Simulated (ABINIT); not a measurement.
The system is Li2Se.

```
Se Li
1.0
     0.00000    3.00250    3.00250
     3.00250    0.00000    3.00250
     3.00250    3.00250    0.00000
Se Li
1 2
Cartesian
  0.0000 0.0000 0.0000
  4.5038 4.5038 4.5038
  1.5012 1.5012 1.5012
```

Base run:

```yaml
Program: ABINIT 10.8.3 (patched build)
Functional: PBEsol
Potentials_or_basis: SG15 NC PBE v1.2
Cutoff: 707 eV
k_mesh: 6 × 6 × 6
Occupations: fixed
Spin: no spin polarisation
```

Its results: band gap on the k mesh 2.78 eV, indirect (least direct gap 3.20 eV).

Q: The run is repeated on the same cell with these changes: functional from PBEsol to PBE. What comes out?

A: Band gap on the k mesh 2.96 eV, indirect (least direct gap 3.37 eV).

A k mesh can miss the band edges.

Wall times with 3 atoms in the input: PBEsol single point, 1.6 s; PBE single point, 1.7 s. They ran on 8 MPI ranks of Intel Xeon 6975P-C (Granite Rapids). Each time covers all that its run computed. The hosts were shared with other jobs.
